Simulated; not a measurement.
A calculation with the program of ZrH2 (ASE script, structure from a POSCAR):

The input run.py:

```python
import json

import ase.io
import numpy as np

import dft as az

atoms = ase.io.read("POSCAR", format="vasp")

calculation = (
    az.Crystal.from_ase(atoms)
    .calculation()
    .kpoints(10, 10, 10)
    .functional(exchange="b88", correlation="pbe", dispersion="d4")
    .pseudopotentials(kind="paw_fr")
    .spin("noncollinear", soc=True)
    .occupations(method="fermi_dirac", width=0.05)
    .forces()
    .stress()
    .band_table(publish=True)
)
outcome = calculation.run(threads=2, events_out="events.jsonl")

report = outcome.report
for line in open("events.jsonl"):
    event = json.loads(line)
    if event["event"] == "scf_iter":
        d = event["data"]
        print(f"SCF {d['iter']:3d}  HF = {d['harris_foulkes_ev']:.6f} eV  dr2 = {d['dr2_ev']:.2e} eV")
    elif event["event"] in ("relax_step", "md_step"):
        d = event["data"]
        print(f"{event['event']} {d['step']:3d}  E = {d['lagrangian_ev']:.6f} eV")
np.set_printoptions(precision=5, suppress=True, linewidth=110)
print("converged:", report["converged"], "after", report["n_iterations"], "iterations")
print(f"free energy {report['free_energy_ev']:.6f} eV, Fermi level {report['fermi_energy_ev']:.4f} eV")
for key in ("band_edges_ev", "magnetization_mub", "site_moments_mub", "site_moments_nc_mub", "forces_ev_ang",
                "stress_gpa"):
    if report.get(key) is not None:
        print(key, np.array(report[key]), sep="\n")
```

File POSCAR:

```
ZrH2
1.0
    0.0000000000      2.5952589580      2.5952589580
    2.5952589580      0.0000000000      2.5952589580
    2.5952589580      2.5952589580      0.0000000000
Zr H
1 2
Direct
    0.0000000000      0.0000000000      0.0000000000
    0.2500000000      0.2500000000      0.2500000000
    0.7500000000      0.7500000000      0.7500000000
```

Potentials or basis: built-in PAW.

Launch:

```bash
$ python run.py
```

The cell isn't the ideal one: volume scaled by 1.25.

The cell is a database's computed one.

Task: Write the same calculation in another form: native input, structure typed inline.

Result: As run:

Contents of input.yaml:

```yaml
crystal:
  lattice:
    - [0.0, 2.595258958, 2.595258958]
    - [2.595258958, 0.0, 2.595258958]
    - [2.595258958, 2.595258958, 0.0]
  atoms:
    - { symbol: Zr, position: [0.0, 0.0, 0.0] }
    - { symbol: H, position: [0.25, 0.25, 0.25] }
    - { symbol: H, position: [0.75, 0.75, 0.75] }
hamiltonian:
  xc: { exchange: b88, correlation: pbe }
  pseudopotentials: { kind: paw_fr }
  dispersion: d4
magnetization:
  noncollinear: true
  spin_orbit: true
kpoints:
  mp_grid: { grid: [10, 10, 10] }
scf:
  occupations: { method: fermi_dirac, width: 0.05 }
output:
  forces: true
  stress: true
  eigenvalues: true
```

Potentials or basis: built-in PAW.

The run is started by

```console
$ dft run input.yaml --threads 2 --pin off --max-ram 5120MiB --backend cpu --events-out ev --progress --plain --runs-dir out
```

Both were run:

|  | ASE script, structure from a POSCAR | native input, structure typed inline |
| --- | --- | --- |
| Pressure | -22.3 GPa | -22.3 GPa |
| Band gap on the k mesh | none (metal or under the smearing width) | none (metal or under the smearing width) |

Keys that steer only the numerical path or the files written may differ.

Caveat: pairwise dispersion overbinds metals, which lowers pressure and volume; the PAW data sets come from PBE, with cores solved anew for the run's functional, which leaves a small shift of forces and pressure; the dispersion damping was fitted for another functional or another form of the correction.

Cost: of two timed runs behind this (inputs of 3 atoms), the shorter took 2.3 s of wall time and the longer 3 s, on 2 threads of Intel Xeon Platinum 8488C (Sapphire Rapids). The hosts were shared with other jobs. The program was a development build.
